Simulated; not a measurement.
# HfS2 (P-3m1): reference runs

Reference runs on HfS2: the cell as given and a disturbed copy.

Everything below comes from runs of the program. Logs are shortened: lines on timing, memory, paths and dates and some standing lists are left out, and cuts for length are marked.

**1. The crystal as given**

The structure is trigonal, space group P-3m1 (No. 164). Conventional cell: a = 3.640 Å, b = 3.640 Å, c = 6.056 Å, α = 90.00°, β = 90.00°, γ = 120.00°. Hf (site symmetry -3m) is surrounded by 6 S at 2.54 Å. S (site symmetry 3m) is surrounded by 3 Hf at 2.54 Å.

The cell is a database's computed one.

**2. Single point, PBE**

input.yaml reads:

```yaml
crystal:
  lattice:
    - [3.63966418, 0.0, 0.0]
    - [-1.81983209, 3.1520416411, 0.0]
    - [0.0, 0.0, 6.05556247]
  atoms:
    - { symbol: Hf, position: [0.0, 0.0, 0.0] }
    - { symbol: S, position: [0.3333333333, 0.6666666667, 0.23604795] }
    - { symbol: S, position: [0.6666666667, 0.3333333333, 0.76395205] }
hamiltonian:
  xc: pbe
  pseudopotentials: { kind: paw }
kpoints:
  mp_grid: { grid: [8, 8, 5] }
scf:
  occupations: { method: fermi_dirac, width: 0.05 }
output:
  forces: true
  stress: true
  eigenvalues: true
```

Potentials or basis: built-in PAW.

Started as:

```bash
$ dft run input.yaml --threads 2 --pin off --max-ram 5120MiB --backend cpu --events-out ev --progress --plain --runs-dir out
```

Standard output:

```text
Warning: RAYON_NUM_THREADS=2 ignored (pool sized by the plan → 2); use --threads N
Engine: dft, aarch64-unknown-linux-gnu
Pseudopotentials: kind: paw
Pseudopotential: Hf, paw, valence charge 26, recommended cutoff 420 eV (normal), Hf.paw
Pseudopotential: S, paw, valence charge 6, recommended cutoff 420 eV (normal), S.paw
Functional definition: PBE
  parameter kappa = 0.804
  parameter beta = 0.06672455060314922
  exchange = pbe_x(kappa = kappa, mu = beta*pi^2/3)
  correlation = pbe_c(beta = beta)
Crystal: 3 atoms, lattice volume = 69.472 Å³
Basis set: ecut = 420 eV, 1317 PW (Γ), exchange–correlation on 50×50×90 points (8 copies of the dense FFT grid, shifted against one another)
Bands: 23, of which v1, the nominal top of the filled ones, is band 19 counted from 1 (18 counted from 0)
Symmetry: 12 space group operations
Space group: P-3m1 (ITA 164), of the structure as read, at distance tolerance 4.1e-5 Å
k-points: 40 of 320
Non-local potential: Hf, projectors of the file, l = 0: 3, l = 1: 2, l = 2: 2, l = 3: 3
Non-local potential: S, projectors of the file, l = 0: 2, l = 1: 2, l = 2: 2
PAW form: soft (Blöchl's): semilocal exchange-correlation on the pseudo side does not see the compensation charge
PAW one-centre angular grid: Hf, 590 points (default); XC on 64 Gauss nodes
PAW one-centre angular grid: S, 110 points (default); XC on 64 Gauss nodes
Initial density: superposition of atomic densities (neutral atoms: chi_scale 0, normalization atom), corrected by the library's trained network
Initial wavefunctions: pseudopotential atomic-orbital guess
Functional: x = pbe(κ = 0.804, μ = 0.2195149727645171), c = pbe(β = 0.06672455060314922)
SCF iter   1: F=—  HF=-17530.187270 eV  |F-HF|=—  |Δ(HF+E_count)|=         —  Δρ=1.36e-3  dr2=6.43e-4  ethr=1.77e-3  ⟨swp⟩=5.7  Hψ=3877  notcnv=0
preconditioner: auto → Resta (q_TF=auto, 2.467 Å⁻¹)  ε∞=5.3  [insulator: Δε(μ)=1.197 eV  Ē_g=11.728 eV  σ=0.050 eV  W_gap=1.00  n_scr=22 (ndim 8)  ℏωp=24.4 eV  f_vac=0.109  D(μ)=0.00/eV (n_scr^D=0)  ε∞_Penn≈5.3]
SCF iter   2: F=—  HF=-17530.186719 eV  |F-HF|=—  |Δ(HF+E_count)|=   5.51e-4  Δρ=8.13e-4  dr2=2.60e-4  ethr=1.69e-6  ⟨swp⟩=2.9  Hψ=2035  notcnv=0
SCF iter   3: F=—  HF=-17530.187079 eV  |F-HF|=—  |Δ(HF+E_count)|=   3.60e-4  Δρ=1.70e-4  dr2=4.91e-5  ethr=6.86e-7  ⟨swp⟩=2.0  Hψ=1528  notcnv=0
SCF iter   4: F=—  HF=-17530.187034 eV  |F-HF|=—  |Δ(HF+E_count)|=   4.41e-5  Δρ=1.05e-4  dr2=2.00e-5  ethr=1.29e-7  ⟨swp⟩=2.9  Hψ=1975  notcnv=0
SCF iter   5: F=—  HF=-17530.187040 eV  |F-HF|=—  |Δ(HF+E_count)|=   6.07e-6  Δρ=7.56e-5  dr2=7.23e-6  ethr=5.26e-8  ⟨swp⟩=2.0  Hψ=1490  notcnv=0
SCF iter   6: F=—  HF=-17530.187041 eV  |F-HF|=—  |Δ(HF+E_count)|=   2.51e-7  Δρ=2.13e-5  dr2=4.98e-7  ethr=1.90e-8  ⟨swp⟩=2.0  Hψ=1498  notcnv=0
SCF iter   7: F=-17530.187041 eV  HF=-17530.187041 eV  |F-HF|=3.42e-9  |Δ(HF+E_count)|=   6.81e-7  Δρ=7.11e-6  dr2=6.81e-8  ethr=2.63e-10  ⟨swp⟩=3.1  Hψ=3900  notcnv=0
SCF 1 converged in 7 iterations: F = -17530.187041 eV  dr2 = 6.81e-8
SCF converged after 7 iterations
Free energy (F): -17530.187041 eV
Harris-Foulkes:  -17530.187041 eV  (|F-HF|=3.42e-9)
Internal energy: -17530.187041 eV  (E = F + TS)
E sigma→0 (E₀):  -17530.187041 eV
Entropy (-TS):   -0.000000 eV (-0.000 meV/atom)
Fermi energy:    9.019731 eV
--- Per-component energies (eV) ---
  E_band       = -229.906908
  E_kinetic    = 634.544600
  E_local      = -8468.095816  (includes V_loc(G=0)·N_el)
  E_nonlocal   = -1186.848080
  E_hartree    = 3908.111266
  E_xc         = -494.159269
  E_vxc        = -440.856694  (∫ρ·V_xc dr)
  E_paw        = -8127.435311  (= ΣΔE_a)
  E_vpaw       = 1415.139217  (= ΣTr[D̂ρ^β])
  E_aug_tail   = 0.000002  (compensation charges beyond the density's cutoff)
  E_ewald      = -3796.304433
  E_smearing   = -0.000000  (= −TS)
  E_closure    = -0.000000  (closes the sum)
  Σ components = -17530.187041   (vs F -17530.187041, Δ=0.00e0)
--- Forces (eV/Å), atoms counted from 1 ---
  atom   1  Hf     0.00000000     0.00000000     0.00000000
  atom   2  S      0.00000000    -0.00000000     0.21612825
  atom   3  S     -0.00000000     0.00000000    -0.21612825
  max |Σ_I F_I| component: 2.78e-17 eV/Å
--- Stress (GPa, compression-positive) ---
        1.580169       0.000000       0.000000
        0.000000       1.580169       0.000000
        0.000000       0.000000       2.419724
  P = ⅓ Tr σ = 1.8600 GPa (18.600 kbar)
--- Band table (eV; the first three rows and the last of 40) ---
  k-point 0: bands = ["-53.5234", "-22.2125", "-22.0987", "-22.0987", "-4.5860", "-3.6509", "-3.4814", "-3.4621", "-3.4621", "-3.4545", "-3.4545", "-3.4400", "-2.7397", "3.8715", "5.6558", "5.6558", "8.3617", "8.3850", "8.3850", "10.4402", "10.4402", "11.1242", "13.9357"]
  k-point 1: bands = ["-53.5234", "-22.2126", "-22.0987", "-22.0987", "-4.5372", "-3.6652", "-3.4814", "-3.4621", "-3.4621", "-3.4545", "-3.4545", "-3.4400", "-2.8162", "4.1195", "5.6646", "5.6646", "7.8465", "8.3541", "8.3541", "10.4300", "10.4300", "11.2552", "14.0991"]
  k-point 2: bands = ["-53.5234", "-22.2127", "-22.0987", "-22.0987", "-4.4454", "-3.6991", "-3.4814", "-3.4622", "-3.4622", "-3.4545", "-3.4545", "-3.4400", "-2.9394", "4.6450", "5.6790", "5.6790", "6.9994", "8.3047", "8.3047", "10.4132", "10.4132", "11.3659", "14.2774"]
  k-point 39: bands = ["-53.5165", "-22.2540", "-22.2020", "-22.1711", "-3.5758", "-3.5422", "-3.4704", "-3.4656", "-3.4641", "-3.4601", "-3.4454", "-3.0514", "-2.8452", "4.2768", "4.8782", "5.3373", "6.2535", "6.5710", "6.9023", "10.9259", "11.9226", "12.1505", "14.1359"]
```

Wall time 2.3 s (2 threads of Arm Neoverse V1, shared host); peak memory 0.36 GiB.

Results:

* Free energy: -17530.1870 eV
* Pressure: 1.9 GPa
* Largest force: 0.216 eV/Å
* Band gap on the k mesh: 1.20 eV, indirect (least direct gap 1.92 eV)

Forces in eV/Å, atoms in the order of the input:
```
Hf   0.000  0.000  0.000
S    0.000  0.000  0.216
S    0.000  0.000 -0.216
```

Stress tensor (GPa, compression positive):
```
1.58 0.00 0.00
0.00 1.58 0.00
0.00 0.00 2.42
```

Levels at points of the mesh, in eV from the valence-band top:
```
            k point  band 17  band 18  band 19  band 20  band 21  band 22
 (0.00, 0.00, 0.00)    -0.06    -0.03    -0.03     2.02     2.02     2.70
(0.00, -0.50, 0.00)    -2.39    -1.74    -1.24     1.33     4.06     4.07
```

Caveat: odd divisions of the mesh miss points on the zone boundary, where band edges often lie, so the gap on the mesh can be too wide; spin-orbit coupling is left out, which moves the levels of the heavy elements; this functional lacks dispersion, which binds the layers, so the pressure and a relaxed spacing across them are unreliable.

**3. Single point, PBE (atoms moved at random, drawn with an rms of 0.05 Å)**

input.yaml reads:

```yaml
crystal:
  lattice:
    - [3.63966418, 0.0, 0.0]
    - [-1.81983209, 3.1520416411, 0.0]
    - [0.0, 0.0, 6.05556247]
  atoms:
    - { symbol: Hf, position: [-0.000801, -0.025778, 0.007428] }
    - { symbol: S, position: [0.33068, 0.648616, 0.238087] }
    - { symbol: S, position: [0.653342, 0.324354, 0.755794] }
hamiltonian:
  xc: pbe
  pseudopotentials: { kind: paw }
kpoints:
  mp_grid: { grid: [8, 8, 5] }
scf:
  occupations: { method: fermi_dirac, width: 0.05 }
output:
  forces: true
  stress: true
  eigenvalues: true
  write_density: true
  write_potential: true
  elf: true
  volumetric_format: npy
```

Potentials or basis: built-in PAW.

Started as:

```bash
$ dft run input.yaml --threads 2 --pin off --max-ram 5120MiB --backend cpu --events-out ev --progress --plain --runs-dir out
```

It took 19 s on 2 threads of Arm Neoverse V1, shared host; peak memory 0.53 GiB.

Results (log left out):

* Free energy: -17530.1486 eV
* Pressure: 0.4 GPa
* Largest force: 0.948 eV/Å
* Band gap on the k mesh: 1.13 eV, indirect (least direct gap 1.93 eV)

Forces in eV/Å, atoms in the order of the input:
```
Hf  -0.097  0.099 -0.938
S   -0.085  0.010  0.350
S    0.182 -0.109  0.588
```

Stress tensor (GPa, compression positive):
```
 0.50  0.09 -0.88
 0.09  0.46  0.39
-0.88  0.39  0.21
```

Levels at points of the mesh, in eV from the valence-band top:
```tsv
k point	band 15	band 16	band 17	band 18	band 19	band 20	band 21	band 22	band 23
(0.00, 0.00, 0.00)	-2.72	-2.69	-0.09	-0.07	0.00	2.01	2.06	2.61	5.21
(0.00, -0.50, 0.00)	-2.82	-2.47	-2.42	-1.83	-1.16	1.25	4.03	4.08	6.09
(-0.50, 0.00, 0.00)	-2.82	-2.45	-2.41	-1.83	-1.17	1.25	4.03	4.07	6.03
(-0.50, -0.50, 0.00)	-2.88	-2.50	-2.48	-1.75	-1.20	1.26	4.04	4.10	6.00
```

Caveat: odd divisions of the mesh miss points on the zone boundary, where band edges often lie, so the gap on the mesh can be too wide; spin-orbit coupling is left out, which moves the levels of the heavy elements. A k mesh can miss the band edges.

**4. Comparison with measurements**

Step 2. The gap isn't set beside the measured one, since this odd mesh misses points on the zone boundary.
